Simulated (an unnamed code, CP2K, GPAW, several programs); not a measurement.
# What cheap methods get right for MgH2O2, part 2 of 3

How much accuracy does each second buy? MgH2O2 is computed with 6 methods of unlike cost, up to r2SCAN.

Several programs; a static lattice, no spin polarisation.

## (4) coarse PBE (low cutoff and mesh, the unnamed code)

input.yaml

```yaml
crystal:
  lattice:
    - [2.7138730026, -1.5668537551, -4.0588e-06]
    - [2.7138730026, 1.5668537551, -4.0588e-06]
    - [-5.898e-06, 0.0, 4.6125087221]
  atoms:
    - { symbol: Mg, position: [0.0, 0.0, 0.0] }
    - { symbol: H, position: [0.3333335051, 0.3333335051, 0.5667370171] }
    - { symbol: H, position: [0.6666664949, 0.6666664949, 0.4332629829] }
    - { symbol: O, position: [0.3333328489, 0.3333328489, 0.7751173193] }
    - { symbol: O, position: [0.6666671511, 0.6666671511, 0.2248826807] }
kpoints:
  mp_grid: { grid: [6, 6, 2] }
  band_path:
    path:
      - [0.0, 0.0, 0.0]
      - [4.958e-07, 0.5, -1.1788e-06]
      - [-0.3333328376, 0.3333333333, 0.0]
      - [0.0, 0.0, 0.5]
      - [4.958e-07, 0.5, 0.4999988212]
      - [-0.3333328376, 0.3333333333, 0.5]
    npoints: 1
hamiltonian:
  xc: pbe
scf:
  occupations: { method: fermi_dirac, width: 0.02 }
  n_extra_bands: 5
output:
  forces: true
  stress: true
  eigenvalues: true
basis:
  ecutwfc: 260
```

The run is started by

```sh
dft run input.yaml --threads 2 --pin off --max-ram 3686MiB --backend cpu --events-out ev --progress --plain --runs-dir out
```

The program printed:

```text
Warning: the atoms were moved onto the symmetric positions of the space group found under crystal.symmetry.tolerance 1.0e-5 (fractional; no operation is sought that the atoms, as they stand in a round, miss by more than twice it, and no atom is moved by as much as it), and the run uses the moved positions. Before a round's move an operation carried an atom to 4.55e-6 Å from where it should land, the largest such distance. Atom 3 (counting from 0) moved farthest, by 2.63e-6 Å; the longest move in fractions of the cell, of whichever atom, is 0.06 of the tolerance, in 1 round. To run the atoms as typed, lower crystal.symmetry.tolerance until the operations that they miss are no longer found, or set crystal.symmetry.detect: false (a key that needs symmetry detection or time reversal refuses this as the deck is read). The positions used, in the order of the run's atom list: position: [0.0, 0.0, 0.0]; position: [0.3333333333333333, 0.3333333333333333, 0.5667370171]; position: [0.6666666666666666, 0.6666666666666666, 0.4332629829]; position: [0.3333333333333333, 0.3333333333333333, 0.7751173193]; position: [0.6666666666666666, 0.6666666666666666, 0.2248826807]; The lattice was moved too: crystal.lattice misses the space group found at crystal.symmetry.tolerance 1.0e-5 in a digit that the deck types, which is why this is a warning: making the lattice exact moves one of its numbers by a whole unit of that number's last typed decimal, or more. The operation that it misses by the most changes a squared length by the fraction 5.10e-6. The run uses the lattice that is a stretch of the typed one, with no rotation, onto the one that keeps every operation to a double's rounding (on a very oblique basis the stretch itself rounds by more); the deck's lattice vector that moved farthest moved by 6.40e-6 Å. To run the lattice as typed, set crystal.symmetry.tolerance under 5.10e-6, the least fraction by which an operation that the lattice misses changes a squared length (the same key also sets how far an atom may lie from its image, so lowering it can lose operations that the atoms keep only within it), or set crystal.symmetry.detect: false, as for the atoms. crystal.lattice made exact, in Å and degrees: [[2.7138716572334767, -1.5668545318498526, -2.942904672440964e-7], [2.7138716572334767, 1.5668545318498526, -2.942904672440964e-7], [5.00177428574178e-7, 5.07727695310094e-22, 4.612508722103744]]. Pasted over the deck's crystal.lattice, beside positions in fractional coordinates, it runs the same cell (given as lengths and angles, that cell in the form's own orientation, a rigid turn of the misfit's size from the one run here, for which a checkpoint.post_process_only pass over this run's state can be refused: where this run relaxes nothing, give such a pass this deck's own crystal.lattice, as typed; behind a relaxation, as crystal.lattice, the state's own cell, identity.cell in its checkpoint.json), and a matrix so pasted ends this notice, except on a very skew basis of the lattice, where the rounding of the pasted numbers themselves can read as a misfit: the cell is then moved again, and that move is told again. The lattice as run is in this notice's lattice.as_run_ang field (Run.prep()["deck_notices"] in Python, the deck_notice line of an events file, deck_notices of dft run --dry-run=json, or deck_notices in record.json in the deck's checkpoint.write directory).
Warning: basis.ecutwfc = 260 eV is below the records' recommended 420 eV, and the density's cutoff is lower with it unless basis.ecutrho_ratio is high enough to keep the records' density cutoff: compare with a run at a higher cutoff
Warning: RAYON_NUM_THREADS=2 ignored (pool sized by the plan → 2); use --threads N
scf.n_extra_bands = 5 over 12 filled bands (N_el = 24.0): the run solves 17 bands
Engine: dft, aarch64-unknown-linux-gnu
Pseudopotentials: kind: paw
Pseudopotential: Mg, paw, valence charge 10, recommended cutoff 420 eV (normal), Mg.paw
Pseudopotential: H, paw, valence charge 1, recommended cutoff 420 eV (normal), H.paw
Pseudopotential: O, paw, valence charge 6, recommended cutoff 420 eV (normal), O.paw
Functional definition: PBE
  parameter kappa = 0.804
  parameter beta = 0.06672455060314922
  exchange = pbe_x(kappa = kappa, mu = beta*pi^2/3)
  correlation = pbe_c(beta = beta)
Crystal: 5 atoms, lattice volume = 39.227 Å³
Basis set: ecut = 260 eV, 379 PW (Γ), exchange–correlation on 36×36×50 points (8 copies of the dense FFT grid, shifted against one another)
Bands: 17, of which v1, the nominal top of the filled ones, is band 12 counted from 1 (11 counted from 0)
Symmetry: 12 space group operations
Space group: P-3m1 (ITA 164), of the structure as read, at distance tolerance 3.4e-5 Å
k-points: 14 of 72
Non-local potential: Mg, projectors of the file, l = 0: 3, l = 1: 2, l = 2: 1
Non-local potential: H, projectors of the file, l = 0: 2, l = 1: 1
Non-local potential: O, projectors of the file, l = 0: 2, l = 1: 2, l = 2: 1
PAW form: soft (Blöchl's): semilocal exchange-correlation on the pseudo side does not see the compensation charge
PAW one-centre angular grid: Mg, 110 points (default); XC on 64 Gauss nodes
PAW one-centre angular grid: H, 110 points (default); XC on 64 Gauss nodes
PAW one-centre angular grid: O, 110 points (default); XC on 64 Gauss nodes
Initial density: superposition of atomic densities (neutral atoms: chi_scale 0, normalization atom), corrected by the library's trained network
Initial wavefunctions: pseudopotential atomic-orbital guess
Functional: x = pbe(κ = 0.804, μ = 0.2195149727645171), c = pbe(β = 0.06672455060314922)
SCF iter   1: F=—  HF=-3090.976239 eV  |F-HF|=—  |Δ(HF+E_count)|=         —  Δρ=4.49e-2  dr2=2.38e-1  ethr=1.77e-3  ⟨swp⟩=5.9  Hψ=1065  notcnv=0
preconditioner: auto → none  [insulator: Δε(μ)=4.231 eV  Ē_g=17.510 eV  σ=0.020 eV  W_gap=1.00  n_scr=8 (ndim 8)  ℏωp=23.7 eV  f_vac=0.030  D(μ)=0.00/eV (n_scr^D=0)  ε∞_Penn≈2.8]
SCF iter   2: F=—  HF=-3090.935632 eV  |F-HF|=—  |Δ(HF+E_count)|=   4.06e-2  Δρ=1.72e-2  dr2=5.75e-2  ethr=9.90e-4  ⟨swp⟩=2.0  Hψ=515  notcnv=0  defer=14
SCF iter   3: F=—  HF=-3090.931585 eV  |F-HF|=—  |Δ(HF+E_count)|=   4.05e-3  Δρ=9.30e-3  dr2=5.68e-3  ethr=2.40e-4  ⟨swp⟩=2.0  Hψ=357  notcnv=0  defer=14
SCF iter   4: F=—  HF=-3090.935014 eV  |F-HF|=—  |Δ(HF+E_count)|=   3.43e-3  Δρ=2.11e-3  dr2=4.11e-4  ethr=2.37e-5  ⟨swp⟩=2.0  Hψ=356  notcnv=0  defer=14
SCF iter   5: F=—  HF=-3090.935233 eV  |F-HF|=—  |Δ(HF+E_count)|=   2.19e-4  Δρ=3.21e-4  dr2=8.36e-6  ethr=1.71e-6  ⟨swp⟩=2.0  Hψ=307  notcnv=0  defer=14
SCF iter   6: F=—  HF=-3090.935416 eV  |F-HF|=—  |Δ(HF+E_count)|=   1.83e-4  Δρ=4.09e-5  dr2=2.03e-7  ethr=3.48e-8  ⟨swp⟩=2.0  Hψ=340  notcnv=0  defer=14
SCF iter   7: F=-3090.935416 eV  HF=-3090.935416 eV  |F-HF|=1.73e-9  |Δ(HF+E_count)|=   4.18e-7  Δρ=2.30e-6  dr2=1.15e-9  ethr=4.17e-10  ⟨swp⟩=8.0  Hψ=1052  notcnv=0
SCF 1 converged in 7 iterations: F = -3090.935416 eV  dr2 = 1.15e-9
NSCF: frozen V_eff on 6 k-points
SCF converged after 7 iterations
Free energy (F): -3090.935416 eV
Harris-Foulkes:  -3090.935416 eV  (|F-HF|=1.73e-9)
Internal energy: -3090.935416 eV  (E = F + TS)
E sigma→0 (E₀):  -3090.935416 eV
Fermi energy:    5.905498 eV
--- Per-component energies (eV) ---
  E_band       = -391.336385
  E_kinetic    = 474.257179
  E_local      = -2447.442489  (includes V_loc(G=0)·N_el)
  E_nonlocal   = 181.805031
  E_hartree    = 877.340330
  E_xc         = -200.524307
  E_vxc        = -256.677517  (∫ρ·V_xc dr)
  E_paw        = -606.627574  (= ΣΔE_a)
  E_vpaw       = -97.986524  (= ΣTr[D̂ρ^β])
  E_aug_tail   = 0.027025  (compensation charges beyond the density's cutoff)
  E_ewald      = -1369.770611
  E_smearing   = -0.000000  (= −TS)
  E_closure    = 0.000000  (closes the sum)
  Σ components = -3090.935416   (vs F -3090.935416, Δ=0.00e0)
--- Forces (eV/Å), atoms counted from 1 ---
  atom   1  Mg     0.00000000     0.00000000     0.00000000
  atom   2  H     -0.00000000    -0.00000000    -0.03865870
  atom   3  H      0.00000000     0.00000000     0.03865870
  atom   4  O      0.00000000     0.00000000     0.04276167
  atom   5  O     -0.00000000     0.00000000    -0.04276167
  max |Σ_I F_I| component: 6.94e-18 eV/Å
--- Stress (GPa, compression-positive) ---
        6.491145      -0.000000      -0.000000
        0.000000       6.491145       0.000000
       -0.000000       0.000000       4.222091
  P = ⅓ Tr σ = 5.7348 GPa (57.348 kbar)
--- Band table (eV; the first three rows and the last of 14) ---
  k-point 0: bands = ["-68.3147", "-35.0872", "-35.0441", "-35.0441", "-14.9888", "-13.6565", "-3.3979", "0.3481", "2.8989", "2.8989", "3.7018", "3.7018", "8.0947", "12.0248", "16.5061", "18.7042", "20.8050"]
  k-point 1: bands = ["-68.3138", "-35.0782", "-35.0314", "-35.0314", "-14.4532", "-14.2935", "-1.9557", "-1.3580", "3.2653", "3.2653", "3.5309", "3.5309", "9.8963", "12.1757", "15.7455", "16.3449", "20.5012"]
  k-point 2: bands = ["-68.3138", "-35.0757", "-35.0578", "-35.0479", "-14.8239", "-13.6568", "-3.0895", "0.1875", "2.2400", "2.7261", "2.7975", "3.6093", "9.1849", "12.8568", "16.5372", "17.0217", "19.2619"]
  k-point 13: bands = ["-68.3114", "-35.0807", "-35.0807", "-35.0669", "-13.9206", "-13.9206", "-1.7537", "-1.7537", "1.2984", "1.7683", "2.3082", "2.3082", "13.4638", "13.4638", "14.2667", "16.7345", "16.9999"]
```

It took 0.75 s on 2 threads of Arm Neoverse N1, shared host; peak memory 0.24 GiB.

Gap 4.39 eV; pressure 5.7 GPa.

Further single points at scaled volumes (the reference cell, shape and fractional coordinates held; logs not shown):

```
volume (Å³/atom)  energy (meV/atom, from the lowest)
            7.22                                56.5
            7.53                                26.6
            7.85                                12.9
            8.16                                 5.1
            8.47                                 0.0
            8.79                                11.7
```

No fit is made from these points.

## (5) GLLB-SC (model potential, GPAW 26.7.0)

GLLB-SC adds a derivative discontinuity to the Kohn-Sham gap; it has no energy to relax with.

run.py

```python
import json
from ase import Atoms
from gpaw import GPAW, PW, FermiDirac

atoms = Atoms(['Mg', 'H', 'H', 'O', 'O'],
              cell=[[2.713873, -1.56685376, -4.06e-06], [2.713873, 1.56685376, -4.06e-06], [-5.9e-06, 0.0, 4.61250872]],
              scaled_positions=[[0.0, 0.0, 0.0], [0.333333505, 0.333333505, 0.566737017], [0.666666495, 0.666666495, 0.433262983], [0.333332849, 0.333332849, 0.775117319], [0.666667151, 0.666667151, 0.224882681]],
              pbc=True)
calc = GPAW(mode=PW(400), xc='GLLBSC', kpts={'size': (6, 6, 4), 'gamma': True},
            occupations=FermiDirac(0.02), maxiter=100, legacy_gpaw=True, txt='gpaw.txt')
atoms.calc = calc
res = {'energy': atoms.get_potential_energy(force_consistent=True)}
res['electrons'] = calc.get_number_of_electrons()
res['k'] = calc.get_ibz_k_points().tolist()
res['levels'] = [calc.get_eigenvalues(kpt=i).tolist() for i in range(len(res['k']))]
points = [[0.0, 0.0, 0.0], [0.0, 0.5, -1e-06], [-0.333333, 0.333333, 0.0], [0.0, 0.0, 0.5], [0.0, 0.5, 0.499999], [-0.333333, 0.333333, 0.5]]
bands = calc.fixed_density(kpts=points, symmetry='off', nbands=round(res['electrons']) // 2 + 6, convergence={'bands': -2}, txt='bands.txt')
res['points'] = [bands.get_eigenvalues(kpt=i).tolist() for i in range(len(points))]
homo, lumo = bands.get_homo_lumo()
potential = calc.hamiltonian.xc.response.calculate_discontinuity_potential(homo, lumo)
res['discontinuity'] = bands.hamiltonian.xc.response.calculate_discontinuity(potential)
json.dump(res, open('results.json', 'w'))
print('free energy (eV):', round(res['energy'], 5))
```

The run is started by

```sh
python run.py
```

The program printed (excerpt; [...] marks lines left out):

```text
[...]
  mode: {ecut: 400.0,
[...]
    cutoffs:
[...]
  Cutoff energy: 400.000 eV
[...]
  Total Charge: 0.000000
[...]
Number of atoms: 5
[...]
Number of bands in calculation: 18
Number of valence electrons: 24
[...]
iter:   1   -29.619129
[...]
iter:  16   -23.969976c  -8.02c -4.87c
Converged after 16 iterations.
Dipole moment: (-0.000000, 0.000000, -0.000000) |e|*Ang
Energy contributions relative to reference atoms: (reference = -9528.800523)
Kinetic:        +18.645494
Potential:      -13.464219
External:        +0.000000
XC:             -28.831431
Entropy (-ST):   -0.000000
Local:           -0.319820
SIC:             +0.000000
--------------------------
Free energy:    -23.969976
Extrapolated:   -23.969976
GLLBSC response reference energy: -1.37971 eV (from HOMO)
[...]
 Kpt  Band  Eigenvalues  Occupancy
  0    10     -1.37987    2.00000
  0    11     -1.37948    2.00000
  0    12      4.42839    0.00000
  0    13      8.42424    0.00000
  1    10     -1.41844    2.00000
  1    11     -1.41814    2.00000
  1    12      5.20184    0.00000
  1    13      8.60467    0.00000
Fermi level: -0.88930
Gap: 5.808 eV
Transition (v -> c):
  (s=0, k=0, n=11, [0.00, 0.00, 0.00]) -> (s=0, k=0, n=12, [0.00, 0.00, 0.00])
No difference between direct/indirect transitions
free energy (eV): -23.96998
```

Hardware: 1 thread of Arm Neoverse N1, shared host.

Kohn-Sham gap 5.81 eV; with the derivative discontinuity of 2.38 eV the gap is 8.18 eV.

(Continued in part 3 of 3.)
